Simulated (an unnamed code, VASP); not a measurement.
## Two plane-wave programs on CdI2

run.py

```python
from ase.calculators.vasp import Vasp
from ase.dft.bandgap import bandgap
from ase.spacegroup import crystal

atoms = crystal(
    ['I', 'Cd'],
    basis=[[0.6666666667, 0.3333333333, 0.7508], [0.0, 0.0, 0.0]],
    spacegroup=164,
    setting=1,
    cellpar=[4.244, 4.244, 6.859, 90.0, 90.0, 120.0],
    primitive_cell=True,
)
calc = Vasp(
    directory='calc',
    xc='pbe',
    pp='PBE',
    setups='recommended',
    pp_version='54',
    prec='Accurate',
    encut=520,
    ediff=1e-06,
    ismear=0,
    sigma=0.05,
    lreal=False,
    lasph=True,
    nelm=80,
    algo='Normal',
    isif=2,
    lwave=False,
    lcharg=False,
    kpts=[7, 7, 4],
    gamma=True,
)
atoms.calc = calc

print('energy (eV):', atoms.get_potential_energy())
print('free energy (eV):', atoms.get_potential_energy(force_consistent=True))
print('forces (eV/A):')
print(atoms.get_forces())
print('stress (eV/A^3, Voigt):', atoms.get_stress())
print('Fermi level (eV):', calc.get_fermi_level())
gap, top, bottom = bandgap(calc)
print('band gap (eV):', gap, 'from (spin, k, band)', top, 'to', bottom)
```

The input input.yaml:

```yaml
crystal:
  lattice:
    - [4.244, 0.0, 0.0]
    - [-2.122, 3.6754118137, 0.0]
    - [0.0, 0.0, 6.859]
  atoms:
    - { symbol: I, position: [0.6666666667, 0.3333333333, 0.7508] }
    - { symbol: I, position: [0.3333333333, 0.6666666667, 0.2492] }
    - { symbol: Cd, position: [0.0, 0.0, 0.0] }
hamiltonian:
  xc: pbe
  pseudopotentials: { kind: paw }
kpoints:
  mp_grid: { grid: [7, 7, 4] }
scf:
  occupations: { method: gaussian, width: 0.05 }
output:
  forces: true
  stress: true
  eigenvalues: true
```

Alike in both runs: task single point; functional PBE; k mesh 7 × 7 × 4; occupations gaussian, width 0.05 eV; no spin polarisation.

```csv
,VASP,unnamed code
version,VASP 6.6.1,unnamed code
potentials or method,"VASP PAW PBE potentials, release 54 (I, Cd)",unnamed-code PAW
plane-wave cutoff (eV),520,420
valence electrons in the cell,26,54
```

The unnamed code gave:

| Quantity | Value |
| --- | --- |
| gap on the k mesh at the Fermi level (eV) | 2.42 |
| least direct gap on the mesh (eV) | 2.63 |
| pressure (GPa) | 1.9 |
| rms of the force components (eV/Å) | 0.058 |

Q: Estimate VASP's values.

A: gap on the k mesh at the Fermi level (eV): 2.41; least direct gap on the mesh (eV): 2.61; pressure (GPa): 2.0; rms of the force components (eV/Å): 0.068.

Atom by atom the forces differ by 0.010 eV/Å (rms over components). With one functional, cell and mesh, what is left measures potentials, basis and numerics. The two sets of potentials don't hold the same shells in valence.

Caveats: spin-orbit coupling is left out, which moves the levels of the heavy elements; this functional lacks dispersion, which binds the layers, so the pressure and a relaxed spacing across them are unreliable; an odd mesh through Γ misses points on the zone boundary, where band edges often lie (VASP); odd divisions of the mesh miss points on the zone boundary, where band edges often lie, so the gap on the mesh can be too wide (unnamed code).

Run times:

|  | VASP | unnamed code |
| --- | --- | --- |
| wall time | not given | 1.5 s |
| run on | 1 core | 2 threads |
| processor | Intel Xeon Platinum 8375C (Ice Lake) | Intel Xeon 6975P-C (Granite Rapids) |
| launch command | `python run.py` | `dft run input.yaml --threads 2 --pin off --max-ram 5632MiB --backend cpu --events-out ev --progress --plain --runs-dir out` |

Each time is that of a single run on a host shared with other jobs, which can slow it. A run may also have computed things that aren't shown. The unnamed code was a development build. These times show the scale of the cost.
